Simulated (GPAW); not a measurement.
# SiO2 (P3_221) in GPAW: settings compared

The runs below take SiO2 through band structure, equation of state, with LDA, r2SCAN, PBE.

Everything below comes from runs of GPAW 26.7.0. Logs are shortened: lines on timing, memory, paths and dates and some standing lists are left out, and cuts for length are marked. The log counts tension as positive stress, the text compression.

## Step 1: Starting point

The structure is trigonal, space group P3_221 (No. 154). The conventional cell has a = 4.917 Å, b = 4.917 Å, c = 5.432 Å, α = 90.00°, β = 90.00°, γ = 120.00°. Around Si (site symmetry 2) lie 4 O at 1.61 to 1.62 Å. O (site symmetry 1) is surrounded by 2 Si at 1.61 to 1.62 Å.

The cell comes from a database or a generator and needn't be the stable form of this composition.

## Step 2: Band structure, LDA

Input file run.py:

```python
from ase import Atoms
from ase.dft.bandgap import bandgap
from ase.io import write
from ase.units import GPa
from gpaw import GPAW, PW

atoms = Atoms(['Si', 'Si', 'Si', 'O', 'O', 'O', 'O', 'O', 'O'],
              cell=[[4.9165578074, 0.0, 0.0],
                    [-2.4582789037, 4.2578639604, 0.0],
                    [0.0, 0.0, 5.4316252501]],
              scaled_positions=[[0.46879823, 0.0, 0.6666666667],
                                [0.53120177, 0.53120177, 0.0],
                                [0.0, 0.46879823, 0.3333333333],
                                [0.73143979, 0.14453836, 0.4521804],
                                [0.85546164, 0.58690143, 0.1188470667],
                                [0.41309857, 0.26856021, 0.7855137333],
                                [0.26856021, 0.41309857, 0.2144862667],
                                [0.58690143, 0.85546164, 0.8811529333],
                                [0.14453836, 0.73143979, 0.5478196]],
              pbc=True)

calc = GPAW(mode=PW(800),
            xc='LDA',
            kpts={'size': (4, 4, 4), 'gamma': True},
            occupations={'name': 'fermi-dirac', 'width': 0.05},
            nbands=43,
            convergence={'density': 1e-05, 'energy': 1e-05},
            maxiter=150,
            txt='gpaw.txt')
atoms.calc = calc
energy = atoms.get_potential_energy()
forces = atoms.get_forces()
stress = atoms.get_stress()
calc.write('gs.gpw')
write('result.traj', atoms)
print(f'Energy: {energy:.6f} eV')
print('Forces (eV/A):')
print(forces.round(4))
print('Stress (GPa):', (stress / GPa).round(3))
print('Fermi level:', round(calc.get_fermi_level(), 4), 'eV')
print(f'Gap: {bandgap(calc)[0]:.4f} eV, direct: {bandgap(calc, direct=True)[0]:.4f} eV')

path = atoms.cell.bandpath('GMKGALHA,LM,KH', npoints=80, eps=1e-4)
bs_calc = calc.fixed_density(kpts=path, symmetry='off', nbands=66,
                             convergence={'bands': 'CBM+6.0', 'eigenstates': 1e-6}, txt='bands.txt')
bs = bs_calc.band_structure()
bs.write('bs.json')
print(f'Gap on the path: {bandgap(bs_calc)[0]:.4f} eV')
```

Potentials or basis: the program's PAW data sets (release 1.2.1) made for this functional, pw.

Command:

```
> OMP_NUM_THREADS=1 python run.py
```

gpaw.txt:

```text
__  _  _
 | _ |_)|_||  |
 |__||  | ||/\| - 26.7.0

Input parameters:
  mode=PW(ecut=800.0),
  convergence={'density': 1e-05, 'energy': 1e-05},
  kpts=MonkhorstPack(size=(4, 4, 4), gamma=True),
  maxiter=150,
  nbands=43,
  occupations=Occupations(name='fermi-dirac', width=0.05),
  xc=XC(name='LDA')

Diagonalizing LCAO Hamiltonian
Converting LCAO to pw mode

               O

          O   O

                Si
         Si        O
            O      O
               Si

Atoms  # Å, Bohr magnetons
|   | symbol |         x |        y |        z |    initial magnetic moments |
|---|--------|-----------|----------|----------|-----------------------------|
| 0 |     Si |  2.304874 | 0.000000 | 3.621084 | ( 0.0000,  0.0000,  0.0000) |
| 1 |     Si |  1.305842 | 2.261785 | 0.000000 | ( 0.0000,  0.0000,  0.0000) |
| 2 |     Si | -1.152437 | 1.996079 | 1.810542 | ( 0.0000,  0.0000,  0.0000) |
| 3 |      O |  3.240850 | 0.615425 | 2.456074 | ( 0.0000,  0.0000,  0.0000) |
| 4 |      O |  2.763159 | 2.498946 | 0.645533 | ( 0.0000,  0.0000,  0.0000) |
| 5 |      O |  1.370827 | 1.143493 | 4.266616 | ( 0.0000,  0.0000,  0.0000) |
| 6 |      O |  0.304880 | 1.758918 | 1.165009 | ( 0.0000,  0.0000,  0.0000) |
| 7 |      O |  0.782572 | 3.642439 | 4.786093 | ( 0.0000,  0.0000,  0.0000) |
| 8 |      O | -1.087452 | 3.114371 | 2.975551 | ( 0.0000,  0.0000,  0.0000) |

Unit cell  # Å
| periodic |         x |        y |        z |  lengths |     angles |
|----------|-----------|----------|----------|----------|------------|
|      yes |  4.916558 | 0.000000 | 0.000000 | 4.916558 |  90.000000 |
|      yes | -2.458279 | 4.257864 | 0.000000 | 4.916558 |  90.000000 |
|      yes |  0.000000 | 0.000000 | 5.431625 | 5.431625 | 120.000000 |

Number of symmetries: 2
Symmetry operations  # r_c * U_cc + t_c -> r_c
|   | kind |            matrix            |
|---|------|------------------------------|
| 0 |  E   |  1, 0, 0,  0, 1, 0,  0, 0, 1 |
| 1 |  C2  |  0, 1, 0,  1, 0, 0,  0, 0,-1 |

BZ-sampling:
  Number of BZ points: 64
  Number of IBZ points: 24

  Monkhorst-Pack size: [4, 4, 4]
  Monkhorst-Pack shift: [0.125, 0.125, 0.125]

K-points  # in reciprocal-cell coordinates
|     |                                coordinates |     weight |
|-----|--------------------------------------------|------------|
|   0 | (  0.00000000,   0.00000000,   0.00000000) | 0.01562500 |
|   1 | (  0.00000000,   0.00000000,   0.25000000) | 0.03125000 |
|   2 | (  0.00000000,   0.00000000,   0.50000000) | 0.01562500 |
|   3 | (  0.25000000,  -0.25000000,  -0.25000000) | 0.03125000 |
|   4 | (  0.25000000,  -0.25000000,   0.00000000) | 0.03125000 |
|   5 | (  0.25000000,  -0.25000000,   0.25000000) | 0.03125000 |
|   6 | (  0.25000000,  -0.25000000,   0.50000000) | 0.03125000 |
|   7 | (  0.25000000,   0.00000000,  -0.25000000) | 0.06250000 |
|   8 | (  0.25000000,   0.00000000,   0.00000000) | 0.06250000 |
|   9 | (  0.25000000,   0.00000000,   0.25000000) | 0.06250000 |
| ... |                                            |            |
|  23 | (  0.50000000,   0.50000000,   0.50000000) | 0.01562500 |

Plane wave coefficients: 5875
Cutoff: 800.0 eV

Spin-components: 1 (collinear spins)
Bands:           43
Projectors:      45
Spin-degeneracy: 2
Datatype:        complex128

Parallelization:
  kpt:    1
  domain: 1
  band:   1

Density:
  Valence electrons: 48.0
  Components: 1
  Grid points: [35 35 36]
  Charge: 0.0  # |e|

Potential:
  Grid points: [35 35 36]

species:
  Si:
    name:    Silicon
    Z:       14.0
    valence: 4
    core:    10
    charge:  0.0  # [|e|]
    compensation charges:
      type: gauss
      rc: 0.33  # [Å]
      lmax: 2
    cutoffs:
      filter: 1.86  # [Å]
      core: 2.06  # [Å]
    projectors
    | kind |    occ | energy [eV] | rcut [Å] |
    |------|--------|-------------|----------|
    |   3s |  2.000 |     -10.878 |    1.058 |
    |   3p |  2.000 |      -4.162 |    1.058 |
    |    s |        |      16.334 |    1.058 |
    |    p |        |      23.049 |    1.058 |
    |    d |        |       0.000 |    1.058 |

    Using partial waves for Si as LCAO basis

  O:
    name:    Oxygen
    Z:       8.0
    valence: 6
    core:    2
    charge:  0.0  # [|e|]
    compensation charges:
      type: gauss
      rc: 0.21  # [Å]
      lmax: 2
    cutoffs:
      filter: 1.17  # [Å]
      core: 0.83  # [Å]
    projectors
    | kind |    occ | energy [eV] | rcut [Å] |
    |------|--------|-------------|----------|
    |   2s |  2.000 |     -23.752 |    0.688 |
    |   2p |  4.000 |      -9.195 |    0.598 |
    |    s |        |       3.459 |    0.688 |
    |    p |        |      18.016 |    0.598 |
    |    d |        |       0.000 |    0.619 |

    Using partial waves for O as LCAO basis

Reference energy: -35743.587959  # eV

eigensolver:
  PPCG
  Converge bands: occupied
  niter=2

density mixing:
  MSR1-Mixer
  Pratt-step length: 0.05
  Maximum mixing coefficient: 0.75
  Old densities: 10
  SVD Regularization: 0.005
  Good broyden scale: 1.0
  Trust region scale: 1.0
  Backstep threshold: 4.0
  History deletion threshold: 6.0
  Fourier metric: weight=20.0, sigma=0.015

occupation numbers:
  Fermi-Dirac:
    width: 0.0500  # eV

poisson solver:
  ecut: 6400.0  # eV

xc functional:
  name: None

convergence criteria:
- Maximum integral of absolute [dens]ity change: 1e-05 electrons / valence electron
- Maximum [total energy] change in last 3 cyles: 1e-05 eV / valence electron
- Maximum integral of absolute [eigenst]ate change: 4e-08 eV^2 / valence electron
maximum number of iterations: 150

SCF iterations
|iter     | |      energy | eigst |  dens |
|---------|-|-------------|-------|-------|
|iter:   1| |  -86.978722 | +0.65 |       |
|iter:   2| |  -85.179854 | -1.38 | -0.69 |
|iter:   3| |  -78.630941 | -0.69 | -0.74 |
|iter:   4| |  -78.645854 | -2.83 | -1.39 |
|iter:   5| |  -78.657941 | -3.57 | -1.70 |
|iter:   6| |  -78.658127 | -5.00 | -2.85 |
|iter:   7| |  -78.658112c| -5.54 | -3.30 |
|iter:   8| |  -78.658110c| -6.56 | -3.62 |
|iter:   9| |  -78.658110c| -8.13c| -4.40 |
|iter:  10| |  -78.658110c| -8.18c| -5.10c|

Converged in 10 steps
Energy contributions relative to reference atoms: (reference = -35743.587959)

Energy contributions:
  Kinetic:          89.591028
  Coulomb:         -83.804770
  Zero:              1.171331
  External:          0.000000
  Xc:              -85.615700
  Entropy:          -0.000000
  Spinorbit:         0.000000
  ----------------------------
  Free energy:     -78.658110
  Extrapolated:    -78.658110

dipole moment: (-5.246346, -9.086938, -11.591924)  # |e|*Ang

Fermi level: 2.379
Eigenvalues  # (at kpt = [0.000, 0.000, 0.000])
| band index |      eig [eV] | occ [0-2] |
|------------|---------------|-----------|
|          0 |       -18.137 |     2.000 |
|        ... |               |           |
|         16 |        -0.483 |     2.000 |
|         17 |        -0.483 |     2.000 |
|         18 |        -0.453 |     2.000 |
|         19 |        -0.009 |     2.000 |
|         20 |        -0.009 |     2.000 |
|         21 |         0.329 |     2.000 |
[... 8 lines left out ...]
|         30 |        12.371 |     0.000 |
|         31 |        12.919 |     0.000 |
|        ... |               |           |
|         42 |        17.263 |     0.000 |

Gap: 5.776 eV
Transition (v -> c):
  (s=0, k=11, n=23, [0.25, 0.25, 0.00]) -> (s=0, k=0, n=24, [0.00, 0.00, 0.00])
Direct/indirect transitions are different
Direct gap: 6.070 eV
Transition at: (s=0, k=0, n=23, [0.00, 0.00, 0.00])

Forces  # eV/Ang
|        x |        y |        z |
|----------|----------|----------|
|  0.04509 |  0.00000 |  0.00002 |  # Si   0
| -0.02256 | -0.03907 |  0.00000 |  # Si   1
| -0.02254 |  0.03905 | -0.00002 |  # Si   2
|  0.08374 | -0.15884 | -0.11617 |  # O    3
|  0.09572 |  0.15202 | -0.11614 |  # O    4
| -0.17949 |  0.00688 | -0.11623 |  # O    5
|  0.09570 | -0.15201 |  0.11623 |  # O    6
|  0.08380 |  0.15890 |  0.11614 |  # O    7
| -0.17943 | -0.00690 |  0.11617 |  # O    8

Stress tensor  # eV/Ang^3
|         x |         y |         z |
|-----------|-----------|-----------|
| -0.012129 | -0.000000 |  0.000000 |
| -0.000000 | -0.012130 | -0.000000 |
|  0.000000 | -0.000000 | -0.010692 |

# Writing to gs.gpw (mode='')
```

Run time: 6.8 min. Hardware: 1 thread of Arm Neoverse V2, shared host; peak memory 1 GiB.

Results:

```yaml
Free_energy: -78.6581 eV
Pressure: 1.9 GPa
Largest_force: 0.214 eV/Å
Band_gap_on_the_k_mesh: 5.78 eV, indirect (least direct gap 6.07 eV)
Band_gap_along_the_path: 5.75 eV, indirect (least direct gap 6.05 eV)
```

Forces on the atoms (eV/Å):
```
Si   0.045  0.000  0.000
Si  -0.023 -0.039  0.000
Si  -0.023  0.039  0.000
O    0.084 -0.159 -0.116
O    0.096  0.152 -0.116
O   -0.179  0.007 -0.116
O    0.096 -0.152  0.116
O    0.084  0.159  0.116
O   -0.179 -0.007  0.116
```

Stress tensor (GPa, compression positive):
```
1.94 0.00 0.00
0.00 1.94 0.00
0.00 0.00 1.71
```

Levels at the corners of the path, in eV from the valence-band top:
| point | band 22 | band 23 | band 24 | band 25 | band 26 | band 27 |
| --- | --- | --- | --- | --- | --- | --- |
| Γ | -0.69 | -0.32 | -0.32 | 5.75 | 8.99 | 8.99 |
| M | -0.79 | -0.28 | -0.03 | 8.02 | 8.72 | 9.40 |
| K | -0.44 | -0.44 | 0.00 | 8.66 | 8.66 | 9.12 |
| Γ | -0.69 | -0.32 | -0.32 | 5.75 | 8.99 | 8.99 |
| A | -0.21 | -0.21 | -0.09 | 7.69 | 7.69 | 8.68 |
| L | -0.85 | -0.61 | -0.18 | 8.73 | 9.17 | 9.32 |
| H | -0.78 | -0.59 | -0.59 | 8.84 | 9.45 | 9.45 |
| A | -0.21 | -0.21 | -0.09 | 7.69 | 7.69 | 8.68 |
| L | -0.85 | -0.61 | -0.18 | 8.73 | 9.17 | 9.32 |
| M | -0.79 | -0.28 | -0.03 | 8.02 | 8.72 | 9.40 |
| K | -0.44 | -0.44 | 0.00 | 8.66 | 8.66 | 9.12 |
| H | -0.78 | -0.59 | -0.59 | 8.84 | 9.45 | 9.45 |

(Part 1 of 2 ends here.)
